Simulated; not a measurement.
NiBi:

```
Bi Ni
1.0
     4.11794    0.00000    0.00000
    -2.05897    3.56624    0.00000
     0.00000    0.00000    5.24381
Bi Ni
2 2
Cartesian
  2.0590 1.1887 3.9329
  0.0000 2.3775 1.3110
  0.0000 0.0000 0.0000
  0.0000 0.0000 2.6219
```

The cell comes from a database or a generator and needn't be the stable form of this composition.

Program: an electronic-structure code. Alike in all runs: task band structure; potentials or basis all-electron LAPW, scalar-relativistic; spin collinear, ferromagnetic start; cell as given; k mesh 8 × 8 × 5; smearing fermi-dirac 0.05 eV; basis error allowed 0.002 eV/atom.

Order these runs on this cell by their pressure, lowest first.
A. level r2SCAN; cutoff (eV) 253
B. level LDA; cutoff (eV) 254
C. level PBEsol; cutoff (eV) 253

B (-5.3 GPa), C (-2.1 GPa), A (-0.1 GPa).

Caveats: the starting moments weren't kept.

Time and hardware: 3 timed runs behind this (inputs of 4 atoms) took 34 to 53 s of wall time each, on 4 threads of Arm Neoverse V2. The hosts were shared, and the program was a development build.
